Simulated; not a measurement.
Start of a relaxation of BaNaH3Pd:

Space group P4mm (No. 99). a = 4.497 Å, b = 4.497 Å, c = 5.752 Å, α = 90.00°, β = 90.00°, γ = 90.00°
```csv
atom,site,symmetry,x,y,z
Na,1b,4mm,0.5000,0.5000,0.4682
Ba,1a,4mm,0.0000,0.0000,0.4863
H,2c,2mm.,0.5000,0.0000,0.6480
H,1b,4mm,0.5000,0.5000,0.9527
Pd,1a,4mm,0.0000,0.0000,0.9725
```

Computed with DFT PBE, scalar-relativistic, plane waves, PAW. Cutoff 420 eV, Gaussian smearing, Γ-centred meshes. Cell and atoms relax first on a coarse mesh, the cell is then made exact in the group found at 0.06 to 0.08 Å, and last on a converged mesh; the steps can't lower the symmetry of their start. No spin polarisation.

A guess keeps its type if space group and coordination stay and the shape of the cell changes little (axis ratios within about 15 %, angles within 6°); the volume may change.

Q: Will the relaxed cell still be of the starting type?

A: It doesn't keep its type. The symmetry stays P4mm (No. 99). The volume per atom shrinks by 15.2 %, from 19.4 to 16.4 Å³. The shortest distance goes from 2.43 Å (Ba–H) to 2.03 Å (H–Pd). The ratio c/a of the conventional cell changes by a factor of 1.15. Counting neighbours within 15 % of an atom's shortest distance, the start has Ba 5, H 4/10, Na 5, Pd 10 and the end Ba 6, H 1/4, Na 5, Pd 4. In detail, at the end Na has 4 H at 2.15 Å, 1 H at 2.31 Å, 4 Pd at 2.94 Å, 1 H at 3.67 Å and 4 Ba at 3.84 Å; Ba is surrounded by 1 Pd at 2.82 Å, 4 H at 2.88 Å, 1 Pd at 3.16 Å, 4 H at 3.39 Å, 4 H at 3.84 Å and 4 Na at 3.84 Å; H on a site of symmetry 2mm has 2 Pd at 2.03 Å, 2 Na at 2.15 Å, 4 H at 2.87 Å and 2 Ba at 3.39 Å; Pd has 4 H at 2.03 Å, 1 Ba at 2.82 Å, 4 Na at 2.94 Å and 1 Ba at 3.16 Å; 1 more site not described.

```
Na Ba H Pd
1.0
     4.06251    0.00000    0.00000
     0.00000    4.06251    0.00000
     0.00000    0.00000    5.97452
Na Ba H Pd
1 1 3 1
Direct
  0.50000 0.50000 0.78312
  0.00000 0.00000 0.21051
  0.50000 0.00000 0.66546
  0.00000 0.50000 0.66546
  0.50000 0.50000 0.16938
  0.00000 0.00000 0.68177
```

The last run used an 8×8×6 mesh (in the run's order of axes) for its 6-atom cell and Gaussian smearing of 0.10 eV. A structure relaxed within its symmetry needn't be a true minimum. Another cell of the same search, in Pmmn, lies 148 meV/atom lower, so this cell isn't the stable form at this level. A measured cell (COD), relaxed alike (P6_3/mmc), lies 72 meV/atom below the lowest cell that the search refined.

In counts of neighbours, a slash parts the counts of unlike sites.

Wall-clock times, where recorded: PBE single point (6 atoms), 17 s; PBE cell relaxation (4 runs, 6 to 12 atoms), 34 s to 5.5 min each. They ran on one thread of Intel Xeon Platinum 8488C (Sapphire Rapids). Launch command: `dft run input.yaml --threads 1 --pin off --max-ram 2560MiB --backend cpu --events-out ev --progress --plain --runs-dir out`. This isn't a like-for-like benchmark. The hosts were shared, and the program was a development build.
